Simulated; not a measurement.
# ZrO2: C on a O site, part 3 of 4

Aim: put C on a O site into a supercell of ZrO2, relax it, and see where its spin, its levels and any extra charge sit.

DFT PBE, scalar-relativistic, plane waves, PAW.

**4. The neutral defect**

input.yaml

```yaml
crystal:
  lattice:
    - [4.300938, -5.2023, 5.255159]
    - [-4.300938, -5.2023, -5.255159]
    - [5.996462, 5.2023, -5.255159]
  atoms:
    - { symbol: Zr, position: [0.1114509211, 0.8738840784, 0.040501526], spin: 0.2 }
    - { symbol: Zr, position: [0.1181177013, 0.3735747659, 0.534349391] }
    - { symbol: Zr, position: [0.6182051556, 0.3714312416, 0.0332678862] }
    - { symbol: Zr, position: [0.6190637221, 0.8759828306, 0.533395011] }
    - { symbol: Zr, position: [0.591503058, 0.5829569509, 0.7160493937] }
    - { symbol: Zr, position: [0.5919395828, 0.0879455356, 0.2218308849], spin: 0.2 }
    - { symbol: Zr, position: [0.0932897466, 0.0822089796, 0.7186912223] }
    - { symbol: Zr, position: [0.0908162591, 0.5831989992, 0.2178870819] }
    - { symbol: Zr, position: [0.3827766334, 0.1276215238, 0.4675538408] }
    - { symbol: Zr, position: [0.3823315577, 0.619314396, 0.9651060759], spin: 0.2 }
    - { symbol: Zr, position: [0.8830814493, 0.6252444295, 0.4666735697] }
    - { symbol: Zr, position: [0.8836228161, 0.127230071, 0.9670489586] }
    - { symbol: Zr, position: [0.9098860749, 0.4161981392, 0.7834800397] }
    - { symbol: Zr, position: [0.9069281213, 0.9161753292, 0.2858840086] }
    - { symbol: Zr, position: [0.4128550116, 0.9112840533, 0.7768927713], spin: 0.2 }
    - { symbol: Zr, position: [0.4099880934, 0.4169912523, 0.2852600216] }
    - { symbol: C, position: [0.3370836993, 0.8844361422, 0.9738542515], spin: 0.96 }
    - { symbol: O, position: [0.3451144106, 0.3816466711, 0.48466505] }
    - { symbol: O, position: [0.8461035427, 0.3814229661, 0.9844874769] }
    - { symbol: O, position: [0.8458164505, 0.8813063458, 0.4850246712] }
    - { symbol: O, position: [0.1460021514, 0.8610403482, 0.270259361] }
    - { symbol: O, position: [0.1473617739, 0.3592722937, 0.7659044075] }
    - { symbol: O, position: [0.6477869328, 0.3617107202, 0.2665699511] }
    - { symbol: O, position: [0.6497078319, 0.8602480393, 0.7648618389] }
    - { symbol: O, position: [0.1542928975, 0.11926745, 0.5158796862] }
    - { symbol: O, position: [0.1550118838, 0.6180891992, 0.0160132386], spin: 0.05 }
    - { symbol: O, position: [0.6556771235, 0.6187794596, 0.5156968474] }
    - { symbol: O, position: [0.6569940164, 0.1189337569, 0.0157306359] }
    - { symbol: O, position: [0.3534353691, 0.1427666631, 0.2377286694] }
    - { symbol: O, position: [0.3544809675, 0.6352365443, 0.73214774] }
    - { symbol: O, position: [0.8512478801, 0.6384499773, 0.2337569937] }
    - { symbol: O, position: [0.8548623548, 0.1395949795, 0.7352546039] }
    - { symbol: O, position: [0.8654124302, 0.659269221, 0.8669994998] }
    - { symbol: O, position: [0.8660857254, 0.1603238242, 0.3697671267] }
    - { symbol: O, position: [0.3683057144, 0.1596027368, 0.863429779] }
    - { symbol: O, position: [0.3671512799, 0.6623047068, 0.3678576635] }
    - { symbol: O, position: [0.5464131914, 0.4989984914, 0.8843403028] }
    - { symbol: O, position: [0.5462086475, 0.0024461738, 0.3855997595] }
    - { symbol: O, position: [0.0469708759, 0.0014646736, 0.8872643014] }
    - { symbol: O, position: [0.0432860035, 0.4978228509, 0.3826517364] }
    - { symbol: O, position: [0.6348254463, 0.3406109398, 0.6327776078] }
    - { symbol: O, position: [0.6285258211, 0.8396692198, 0.132077844], spin: 0.07 }
    - { symbol: O, position: [0.134589472, 0.8380097031, 0.6291877352] }
    - { symbol: O, position: [0.1340780843, 0.3400847307, 0.1353436346] }
    - { symbol: O, position: [0.9565987701, 0.4997529422, 0.6166385372] }
    - { symbol: O, position: [0.9529328331, 1.0026823466, 0.1202597036] }
    - { symbol: O, position: [0.4622320557, 1.0062680905, 0.6161805943] }
    - { symbol: O, position: [0.45441947, 0.4961696992, 0.1152568015] }
magnetization:
  spin_polarized: true
basis:
  ecutwfc: 420
  fft_grid_basis: typed
kpoints:
  mp_grid: { grid: [2, 2, 2] }
hamiltonian:
  xc: pbe
  pseudopotentials: { kind: paw }
scf:
  occupations: { method: gaussian, width: 0.05 }
output:
  forces: true
  stress: false
  eigenvalues: true
  bader: true
  write_density: true
  volumetric_format: npy
  populations: true
```

Started as:

```bash
dft run input.yaml --threads 4 --pin off --max-ram 10240MiB --backend cpu --events-out ev --progress --plain --runs-dir out
```

Standard output:

```text
Warning: RAYON_NUM_THREADS=4 ignored (pool sized by the plan → 4); use --threads N
[... 10 set-up lines as earlier in the session ...]
Crystal: 48 atoms, lattice volume = 563.039 Å³
Basis set: ecut = 420 eV, 11017 PW (Γ), exchange–correlation on 120×120×128 points (8 copies of the dense FFT grid, shifted against one another)
Bands: 240, of which v1, the nominal top of the filled ones, is band 191 counted from 1 (190 counted from 0)
[... 2 set-up lines as earlier in the session ...]
Magnetic group: BNS 1.1 (UNI 1), of the structure as read, at distance tolerance 8.3e-5 Å
k-points: 8
[... 7 set-up lines as earlier in the session ...]
Initial density: superposition of atomic densities (chi_scale 0.1, normalization cell, long waves kept (reshape's long-wave potential 0.17 eV rms))
Starting moments: Σ|m| = 1.88 μB on 7 of 48 sites
[... 2 set-up lines as earlier in the session ...]
SCF iter   1: F=—  HF=-84856.646294 eV  |F-HF|=—  |Δ(HF+E_count)|=         —  Δρ=3.04e-2 (↑2.97e-2 ↓3.04e-2)  dr2=2.34e1  dr2_m=2.04e-1  M=2.000 μB ∫|m|=2.022 μB  β_m=0.30  ethr=3.10e-3  ⟨swp⟩=4.1  Hψ=14158  notcnv=0  defer=274
Mixer restart at iter 1: flushing history
preconditioner: auto → Resta (q_TF=auto, 2.557 Å⁻¹)  ε∞=4.1  [insulator: Δε(μ)=0.301 eV  Ē_g=16.743 eV  σ=0.050 eV  W_gap=1.00  n_scr=160 (ndim 8)  ℏωp=29.3 eV  f_vac=0.000  D(μ)=0.00/eV (n_scr^D=0)  ε∞_Penn≈4.1]
spin=Collinear: Resta preconditioning applied to the charge; magnetization (m = ρ↑ − ρ↓) channel mixes plain (no charge-response kernel on spin).
SCF iter   2: F=—  HF=-84857.145861 eV  |F-HF|=—  |Δ(HF+E_count)|=   5.00e-1  Δρ=2.10e-2 (↑2.10e-2 ↓2.08e-2)  dr2=1.08e1  dr2_m=1.07e-1  M=2.000 μB ∫|m|=2.025 μB  β_m=0.56  ethr=3.10e-3  ⟨swp⟩=2.0  Hψ=6079  notcnv=0  defer=657
SCF iter   3: F=—  HF=-84860.851898 eV  |F-HF|=—  |Δ(HF+E_count)|=    3.71e0  Δρ=7.39e-3 (↑7.39e-3 ↓7.38e-3)  dr2=1.37e0  dr2_m=1.30e-2  M=2.000 μB ∫|m|=2.055 μB  β_m=0.60  ethr=2.82e-3  ⟨swp⟩=2.5  Hψ=5631  notcnv=0  defer=657
SCF iter   4: F=—  HF=-84860.959374 eV  |F-HF|=—  |Δ(HF+E_count)|=   1.07e-1  Δρ=3.35e-3 (↑3.35e-3 ↓3.20e-3)  dr2=1.81e-1  dr2_m=2.63e-3  M=2.000 μB ∫|m|=2.076 μB  β_m=0.72  ethr=3.57e-4  ⟨swp⟩=2.1  Hψ=6311  notcnv=0  defer=679
SCF iter   5: F=—  HF=-84861.044424 eV  |F-HF|=—  |Δ(HF+E_count)|=   8.50e-2  Δρ=1.48e-3 (↑1.39e-3 ↓1.48e-3)  dr2=5.13e-2  dr2_m=2.64e-4  M=2.000 μB ∫|m|=2.078 μB  β_m=0.68  ethr=4.74e-5  ⟨swp⟩=2.0  Hψ=5922  notcnv=0  defer=679
SCF iter   6: F=—  HF=-84861.045277 eV  |F-HF|=—  |Δ(HF+E_count)|=   8.53e-4  Δρ=5.06e-4 (↑5.06e-4 ↓4.69e-4)  dr2=4.69e-3  dr2_m=2.70e-5  M=2.000 μB ∫|m|=2.080 μB  β_m=0.78  ethr=1.34e-5  ⟨swp⟩=2.0  Hψ=6270  notcnv=0  defer=679
SCF iter   7: F=—  HF=-84861.051108 eV  |F-HF|=—  |Δ(HF+E_count)|=   5.83e-3  Δρ=3.54e-4 (↑3.23e-4 ↓3.54e-4)  dr2=2.37e-3  dr2_m=1.53e-5  M=2.000 μB ∫|m|=2.079 μB  β_m=0.69  ethr=1.23e-6  ⟨swp⟩=2.0  Hψ=5872  notcnv=0  defer=679
SCF iter   8: F=—  HF=-84861.051825 eV  |F-HF|=—  |Δ(HF+E_count)|=   7.17e-4  Δρ=9.86e-5 (↑9.86e-5 ↓9.13e-5)  dr2=1.65e-4  dr2_m=1.04e-5  M=2.000 μB ∫|m|=2.079 μB  β_m=0.85  ethr=6.21e-7  ⟨swp⟩=2.0  Hψ=5859  notcnv=0  defer=679
SCF iter   9: F=—  HF=-84861.051950 eV  |F-HF|=—  |Δ(HF+E_count)|=   1.26e-4  Δρ=3.72e-5 (↑3.72e-5 ↓3.66e-5)  dr2=2.99e-5  dr2_m=4.22e-7  M=2.000 μB ∫|m|=2.079 μB  β_m=0.82  ethr=4.31e-8  ⟨swp⟩=2.0  Hψ=5661  notcnv=0  defer=679
SCF iter  10: F=—  HF=-84861.051988 eV  |F-HF|=—  |Δ(HF+E_count)|=   3.71e-5  Δρ=2.43e-5 (↑2.35e-5 ↓2.43e-5)  dr2=1.09e-5  dr2_m=2.40e-8  M=2.000 μB ∫|m|=2.079 μB  β_m=0.72  ethr=7.84e-9  ⟨swp⟩=2.0  Hψ=5818  notcnv=0  defer=680
SCF iter  11: F=—  HF=-84861.051988 eV  |F-HF|=—  |Δ(HF+E_count)|=   8.62e-8  Δρ=9.52e-6 (↑8.39e-6 ↓9.52e-6)  dr2=1.45e-6  dr2_m=1.87e-8  M=2.000 μB ∫|m|=2.079 μB  β_m=0.72  ethr=2.86e-9  ⟨swp⟩=2.0  Hψ=5793  notcnv=0  defer=680
SCF iter  12: F=—  HF=-84861.051989 eV  |F-HF|=—  |Δ(HF+E_count)|=   1.08e-6  Δρ=2.85e-6 (↑2.44e-6 ↓2.85e-6)  dr2=1.53e-7  dr2_m=3.11e-9  M=2.000 μB ∫|m|=2.079 μB  β_m=0.81  ethr=3.80e-10  ⟨swp⟩=2.0  Hψ=5810  notcnv=0  defer=680
SCF iter  13: F=-84861.051989 eV  HF=-84861.051989 eV  |F-HF|=7.03e-8  |Δ(HF+E_count)|=   1.41e-7  Δρ=2.26e-6 (↑2.13e-6 ↓2.26e-6)  dr2=9.05e-8  dr2_m=3.28e-10  M=2.000 μB ∫|m|=2.079 μB  ethr=2.62e-11  ⟨swp⟩=11.7  Hψ=18572  notcnv=0
SCF 1 converged in 13 iterations: F = -84861.051989 eV  dr2 = 9.05e-8
SCF converged after 13 iterations
Magnetization: 2.0000 μB (192.0000 up, 190.0000 down)
Absolute magnetization: 2.0831 μB (∫|ρ↑−ρ↓|, with the PAW one-centre terms)
Spin contamination: 0.0072 ħ² per cell (⟨S²⟩ above its minimum at these occupations)
Per-site moments (μB) at R_I (Å): [(0.023211079039338833, 0.8424472368347817), (0.0007506917493656264, 0.8469060256310729), (0.00045145777723576457, 0.8436464444306696), (8.493393297993015e-5, 0.8464722524474844), (0.0010705418810749618, 0.8468687265254676), (0.03853772647759242, 0.8362103579029367), (0.0021800587321573763, 0.8449246306134889), (0.001279429036095914, 0.842069170240218), (0.0006074315223159046, 0.8390385270821238), (0.03630774332923752, 0.8433171312312145), (0.0005785034198408913, 0.844333546214028), (0.0018893833808208856, 0.8451907927460713), (0.00017682773975456886, 0.8452561537269937), (0.003483230436537894, 0.8454395852639554), (-0.002487777435434755, 0.848387198978153), (0.0009976940922257623, 0.8458372664267594), (0.9554575622735786, 0.9177509320266258), (0.0026237399600596164, 0.8848403136824794), (0.003439096208783251, 0.8850885951416378), (0.0015946526625043773, 0.8825474798731588), (0.005342968223992732, 0.8838742941095045), (0.0013640508609619698, 0.8899777597241936), (0.0018172393701351964, 0.8798037925633861), (0.002155171810184224, 0.8874315732511312), (0.005537954582963393, 0.8868946931273902), (0.05241383412748428, 0.8921487186819738), (0.0004274315079872881, 0.8856060048073899), (0.03487971620046931, 0.8812995744575118), (0.024609517791768478, 0.8787002065528003), (0.030757150716219255, 0.8865254933575752), (0.001883035309478599, 0.8875846045443729), (0.0025744905560030375, 0.8870839459696221), (0.002335102511852065, 0.8424472368347817), (0.026542357286326587, 0.8469060256310729), (0.030993332098955405, 0.8436464444306696), (0.00021778349919860323, 0.847686376079911), (0.00799205233226338, 0.849294726589217), (0.002107328969902667, 0.8362103579029367), (0.027403036631723547, 0.8459212641502338), (0.0012457237698529399, 0.842069170240218), (0.0005985338044745744, 0.8468847487011794), (0.07271956666908226, 0.8470171258225273), (0.0201107223871101, 0.844333546214028), (0.0015984619395722586, 0.8451907927460713), (0.002703674992681494, 0.8452561537269937), (0.01551864613540499, 0.8454395852639554), (0.0002597125163463241, 0.8390385270821238), (0.010271108840497034, 0.8433171312312145)]
Free energy (F): -84861.051989 eV
Harris-Foulkes:  -84861.051989 eV  (|F-HF|=7.03e-8)
Internal energy: -84861.051989 eV  (E = F + TS)
E sigma→0 (E₀):  -84861.051989 eV
Fermi energy:    11.775478 eV
--- Per-component energies (eV) ---
  E_band       = -1435.312110
  E_kinetic    = 10921.319693
  E_local      = -20136.075633  (includes V_loc(G=0)·N_el)
  E_nonlocal   = 2725.327676
  E_hartree    = 6757.221494
  E_xc         = -4963.701098
  E_vxc        = -6087.466458  (∫ρ·V_xc dr)
  E_paw        = -52244.950674  (= ΣΔE_a)
  E_vpaw       = -2372.933724  (= ΣTr[D̂ρ^β])
  E_aug_tail   = 0.077257  (compensation charges beyond the density's cutoff)
  E_ewald      = -27920.270705
  E_smearing   = -0.000000  (= −TS)
  E_closure    = -0.000000  (closes the sum)
  Σ components = -84861.051989   (vs F -84861.051989, Δ=0.00e0)
--- Forces (eV/Å), atoms counted from 1 ---
  atom   1  Zr     0.00676399    -0.00337098     0.00513694
  atom   2  Zr    -0.00300980     0.00189368     0.00110201
  atom   3  Zr     0.00164696    -0.00726198    -0.00448472
  atom   4  Zr    -0.00331426    -0.00061808    -0.00204135
  atom   5  Zr     0.00332561    -0.00219816     0.00578388
  atom   6  Zr     0.00105389     0.00594370     0.00735416
  atom   7  Zr     0.00174489     0.00330242    -0.00377602
  atom   8  Zr    -0.00134449    -0.00081434     0.00077698
  atom   9  Zr    -0.00088035     0.00368775     0.00604273
  atom  10  Zr    -0.00089318    -0.00511917    -0.00404976
  atom  11  Zr    -0.00078135    -0.00122717     0.00282749
  atom  12  Zr    -0.00120930    -0.00698336     0.00339912
  atom  13  Zr    -0.00090119    -0.00064587     0.00177230
  atom  14  Zr     0.00243232     0.00280910     0.00167767
  atom  15  Zr    -0.00412450    -0.00469315     0.00529735
  atom  16  Zr    -0.00171096     0.00032454    -0.00033923
  atom  17  C     -0.00376146     0.01365526    -0.01449930
  atom  18  O     -0.00170161    -0.00053934    -0.00294271
  atom  19  O      0.00070491     0.00242758    -0.00061977
  atom  20  O     -0.00136997    -0.00240259     0.00097822
  atom  21  O      0.00049808     0.00248517    -0.00058069
  atom  22  O      0.00139750     0.00179301     0.00074619
  atom  23  O     -0.00140429    -0.00244592     0.00023406
  atom  24  O     -0.00234067     0.00016608    -0.00188097
  atom  25  O      0.00087186    -0.00219421    -0.00303440
  atom  26  O     -0.00271464    -0.00290935     0.00096723
  atom  27  O      0.00341879    -0.00013790     0.00148354
  atom  28  O      0.00281172     0.00670870     0.00048885
  atom  29  O     -0.00380258    -0.00153233     0.00425460
  atom  30  O     -0.00092846     0.00208813    -0.00469370
  atom  31  O     -0.00203337    -0.00267695    -0.00452986
  atom  32  O      0.00039076    -0.00203142    -0.00210099
  atom  33  O     -0.00018298     0.00353005    -0.00246514
  atom  34  O     -0.00231725    -0.00267533    -0.00009448
  atom  35  O     -0.00205828     0.00182854     0.00204871
  atom  36  O     -0.00206958     0.00260257    -0.00000228
  atom  37  O      0.00101901     0.00137544     0.00135475
  atom  38  O      0.00247436     0.00000646    -0.00404838
  atom  39  O      0.00115931    -0.00632066     0.00318374
  atom  40  O      0.00285568     0.00170593     0.00095845
  atom  41  O     -0.00045269    -0.00157343    -0.00419356
  atom  42  O      0.00709390     0.00029676     0.00191081
  atom  43  O      0.00040260    -0.00285153     0.00333833
  atom  44  O      0.00044324     0.00095196    -0.00357058
  atom  45  O      0.00296094     0.00235865     0.00120249
  atom  46  O      0.00067630     0.00146977    -0.00168778
  atom  47  O      0.00229660     0.00131201     0.00247055
  atom  48  O     -0.00318850    -0.00145696    -0.00116065
  max |Σ_I F_I| component: 5.25e-5 eV/Å
--- Band table (eV; the first three rows and the last of 16) ---
[... 4 lines left out ...]
--- Löwdin populations: 48 sites ---
  site symbol       q [e]    m [muB]
     0     Zr     10.6642     0.0564
     1     Zr     10.5641     0.0012
     2     Zr     10.5657     0.0011
     3     Zr     10.5683     0.0002
     4     Zr     10.5693     0.0021
     5     Zr     10.6355     0.0831
     6     Zr     10.5589     0.0039
     7     Zr     10.5670     0.0031
     8     Zr     10.5711     0.0013
     9     Zr     10.6169     0.0818
    10     Zr     10.5659     0.0015
    11     Zr     10.5682     0.0034
    12     Zr     10.5606    -0.0002
    13     Zr     10.5632     0.0065
    14     Zr     10.6399    -0.0019
    15     Zr     10.5651     0.0019
    16      C      4.5596     1.3046
    17      O      6.6881     0.0026
    18      O      6.6879     0.0033
    19      O      6.6890     0.0017
    20      O      6.6853     0.0072
    21      O      6.6899     0.0018
    22      O      6.6873     0.0023
    23      O      6.6879     0.0026
    24      O      6.6886     0.0063
    25      O      6.6785     0.0549
    26      O      6.6923     0.0005
    27      O      6.6815     0.0371
    28      O      6.6739     0.0265
    29      O      6.6751     0.0322
    30      O      6.6948     0.0019
    31      O      6.6920     0.0029
    32      O      6.6393     0.0029
    33      O      6.6322     0.0338
    34      O      6.6319     0.0337
    35      O      6.6491     0.0003
    36      O      6.6429     0.0102
    37      O      6.6311     0.0032
    38      O      6.6418     0.0284
    39      O      6.6429     0.0015
    40      O      6.6414     0.0007
    41      O      6.6323     0.0780
    42      O      6.6398     0.0226
    43      O      6.6419     0.0017
    44      O      6.6426     0.0026
    45      O      6.6386     0.0196
    46      O      6.6423    -0.0001
    47      O      6.6384     0.0136
  spilling = 0.004126 (of n_electrons = 382.000000)
--- Bader charges: 48 sites ---
  site symbol  charge [e]  shift [e]    m [muB]
     0     Zr      2.4919     0.0000     0.0554
     1     Zr      2.5931     0.0002     0.0015
     2     Zr      2.5905     0.0002     0.0010
     3     Zr      2.5902     0.0002     0.0002
     4     Zr      2.5899     0.0002     0.0021
     5     Zr      2.5124     0.0001     0.0862
     6     Zr      2.5910     0.0002     0.0043
     7     Zr      2.5880     0.0002     0.0028
     8     Zr      2.5870     0.0003     0.0013
     9     Zr      2.5354     0.0002     0.0820
    10     Zr      2.5895     0.0002     0.0013
    11     Zr      2.5881     0.0002     0.0037
    12     Zr      2.5926     0.0002     0.0004
    13     Zr      2.5901     0.0001     0.0064
    14     Zr      2.5196     0.0000     0.0016
    15     Zr      2.5920     0.0002     0.0019
    16      C     -1.1369     0.0007     1.2972
    17      O     -1.3199     0.0003     0.0031
    18      O     -1.3196     0.0003     0.0039
    19      O     -1.3232     0.0002     0.0019
    20      O     -1.3205     0.0002     0.0060
    21      O     -1.3220     0.0003     0.0016
    22      O     -1.3204     0.0002     0.0022
    23      O     -1.3236     0.0003     0.0022
    24      O     -1.3175     0.0003     0.0062
    25      O     -1.3071     0.0003     0.0598
    26      O     -1.3217     0.0003     0.0005
    27      O     -1.3063     0.0003     0.0397
    28      O     -1.3089     0.0002     0.0278
    29      O     -1.3101     0.0003     0.0349
    30      O     -1.3219     0.0003     0.0022
    31      O     -1.3204     0.0003     0.0028
    32      O     -1.2691     0.0005     0.0030
    33      O     -1.2583     0.0005     0.0286
    34      O     -1.2541     0.0005     0.0364
    35      O     -1.2739     0.0004     0.0003
    36      O     -1.2682     0.0004     0.0091
    37      O     -1.2626     0.0006     0.0027
    38      O     -1.2633     0.0004     0.0338
    39      O     -1.2699     0.0005     0.0014
    40      O     -1.2686     0.0005     0.0007
    41      O     -1.2512     0.0003     0.0821
    42      O     -1.2633     0.0004     0.0237
    43      O     -1.2685     0.0005     0.0019
    44      O     -1.2685     0.0005     0.0041
    45      O     -1.2656     0.0005     0.0166
    46      O     -1.2693     0.0006     0.0003
    47      O     -1.2668     0.0005     0.0113
  estimated error of the sums over rays = 5.1e-4 e
```

Run time: 4.6 min. Hardware: 4 threads of AMD EPYC 7R43 (Zen 3), shared host; peak memory 3.7 GiB.

Spin density, up less down.

Spin density, up less down in a lattice plane of the grid's cell (edges 8.55 and 9.52 Å, at 0.874 of the third edge), which holds Zr and C and O.

Ten even steps from ' ' (-0.01 e/Å³) to '@' (0.62 e/Å³):
```
        ..--@@@@--::                        
        ..--==..                            
                                            
                                            
                                            
                                            
                                            
                                            
                                            
                                            
                                            
                                            
                                            
                                            
                                            
                                            
                          ....              
                          ....              
                ..::..                      
          ..::::@@**..                      
```
Columns run along the first of these edges and rows up along the second, over one cell in 22 and 20 even steps from the bottom left corner. Atoms in the plane (fractional): Zr at (0.11, 0.04), Zr at (0.62, 0.53), C at (0.34, 0.97), O at (0.85, 0.49), O at (0.15, 0.27), O at (0.65, 0.76).

**What does the spin density show?**

The supercell carries 2.0 μB. The unpaired spin is localised: about 95 % lies on the atoms within 3.2 Å of the site, which are 25 % of all atoms; mostly on the C atom at the site (65 %).

Density of the defect cell less that of the perfect one in a lattice plane of the grid's cell (edges 8.55 and 9.52 Å, at 0.874 of the third edge), which holds Zr and C and O.

Values in e/Å³, 12 rows by 10 columns:
```
 0.01 -0.14  0.07 -0.63  0.08  0.01  0.00  0.00  0.00  0.00
 0.05  0.01  0.03  0.07 -0.32  0.11 -0.03  0.07  0.01  0.01
 0.01 -0.05 -0.13 -0.33 -0.18  0.22 -0.29  0.23  0.00  0.01
-0.01 -0.79  0.25  0.05  0.25  0.00 -0.02  0.01  0.00  0.00
-0.01  0.32  0.17 -0.01 -0.16 -0.03 -0.03  0.03  0.01  0.01
 0.00  0.02  0.01 -0.03 -0.06 -0.02 -0.01  0.04  0.10 -0.02
 0.00  0.01  0.01  0.00  0.00  0.01  0.01  0.00 -0.02 -0.01
-0.01  0.15  0.29 -0.01  0.01  0.05  0.00  0.00  0.02  0.12
-0.03  0.00 -0.52 -0.01  0.01  0.01 -0.03 -0.09  0.07  0.01
 0.00 -0.02  0.00  0.01  0.01  0.00 -0.14 -0.19 -0.02 -0.06
 0.05  0.48 -0.21  0.04 -0.15  0.02  0.37  0.06 -0.01 -0.10
 0.20  0.18 -0.31 -1.89 -2.44  0.02  0.01  0.00 -0.02 -0.07
```
Columns run along the first of these edges and rows up along the second, over one cell in 10 and 12 even steps from the bottom left corner. Atoms in the plane (fractional): Zr at (0.11, 0.04), Zr at (0.62, 0.53), C at (0.34, 0.97), O at (0.85, 0.49), O at (0.15, 0.27), O at (0.65, 0.76).

[end of part 3 of 4]
